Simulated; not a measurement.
A plane-wave DFT run (scalar-relativistic PAW potentials unless the input names others): input and command.

```yaml
crystal:
  lattice:
    - [-3.3946314503, 3.3946314503, 1.9572155197]
    - [3.3946314503, -3.3946314503, 1.9572155197]
    - [3.3946314503, 3.3946314503, -1.9572155197]
  atoms:
    - { symbol: Si, position: [0.1785513464, 0.1785513464, 0.3571026927] }
    - { symbol: Si, position: [0.8214486536, 0.8214486536, 0.6428973073] }
    - { symbol: Si, position: [0.1785513464, 0.8214486536, 0.0] }
    - { symbol: Si, position: [0.8214486536, 0.1785513464, 0.0] }
basis:
  ecutwfc: 500
kpoints:
  mp_grid: { grid: [10, 10, 10] }
hamiltonian:
  xc: r2scan
  hubbard: { sites: [{ species: Si, l: f, u_eff: 30.0 }] }
scf:
  occupations: { method: gaussian, width: 0.02 }
  max_iter: 80
output:
  forces: true
  eigenvalues: true
  stress: true
relax:
  adjacent_minimum: "off"
  f_tol: 0.01
  max_steps: 30
  cell: { stress_tol: 0.1, fix: [volume] }
```

```bash
dft run input.yaml --threads 1 --pin off --max-ram 2560MiB --backend cpu --events-out ev --progress --plain --runs-dir out
```

Question: Will this input run?

Answer: The program refuses it, because of a U on a shell that isn't there (hamiltonian.hubbard: not typed → {"sites": [{"species": "Si", "l": "f", "u_eff": 30.0}]}). Without that key it is accepted.

Abridged log:
```
Error: inconsistent input (hamiltonian.hubbard.sites[].l, hamiltonian.hubbard.sites[].shell): the file of Si doesn't list 4f, and it can't be added: PBE doesn't bind the shell 4f of the free atom, whose level lies at +1.08 eV. Type an atom or ion with it (hamiltonian.pseudopotentials.projection_atoms), take another file or name another shell
```